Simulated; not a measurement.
The system is TaP.

```xyz
4
Lattice="-1.6625 1.6625 5.7007 1.6625 -1.6625 5.7007 1.6625 1.6625 -5.7007" Properties=species:S:1:pos:R:3 pbc="T T T"
Ta    0.0000    0.0000    8.5463
Ta    1.6625    0.0000    5.6960
P     0.0000    0.0000    1.8974
P     0.0000    1.6625    4.7477
```

The cell is a database's computed one.

- Program: an electronic-structure code
- Task: relaxation of cell and atoms
- Functional: revPBE
- Dispersion: D4
- Potentials or basis: built-in PAW
- Cutoff: 420 eV (not typed: the program's choice for these potentials)
- k mesh: 11 × 11 × 11
- Occupations: fermi-dirac, width 0.05 eV
- Spin: no spin polarisation

At the start: volume 15.76 Å³/atom.

Q: Where does the relaxation end?

A: It ends after 5 steps and the volume is 15.51 Å³/atom (-1.5 %); space group I4_1md (No. 109, to 0.05 Å).

The path:
```
step  energy change (eV)  largest force (eV/Å)  volume (Å³)
   1              0.0000                0.0121        63.02
   2             -0.0031                0.0300        61.31
   3             -0.0109                0.0047        62.07
   4             -0.0109                0.0026        62.05
   5             -0.0106                0.0026        62.05
```

Final structure:
```yaml
crystal:
  lattice:
    - [-1.65799, 1.65799, 5.64313]
    - [1.65799, -1.65799, 5.64313]
    - [1.65799, 1.65799, -5.64313]
  atoms:
    - { symbol: Ta, position: [0.74934, 0.74934, 0.00000] }
    - { symbol: Ta, position: [0.49934, 0.99934, 0.50000] }
    - { symbol: P, position: [0.16667, 0.16667, 0.00000] }
    - { symbol: P, position: [0.91667, 0.41667, 0.50000] }
```

Caveat: the plane-wave basis is chosen anew once the cell has moved, so the energies of steps on either side of that aren't comparable; the PAW data sets come from PBE, with cores solved anew for the run's functional, which leaves a small shift of forces and pressure.

Timing: the revPBE+D4 cell relaxation behind this (4 atoms in its input) took 17 s of wall time on 2 threads of Intel Xeon 6975P-C (Granite Rapids), with a peak memory of 0.55 GiB. Launch command: `dft run input.yaml --threads 2 --pin off --max-ram 5632MiB --backend cpu --events-out ev --progress --plain --runs-dir out`. The host was shared with other jobs. The program was a development build.
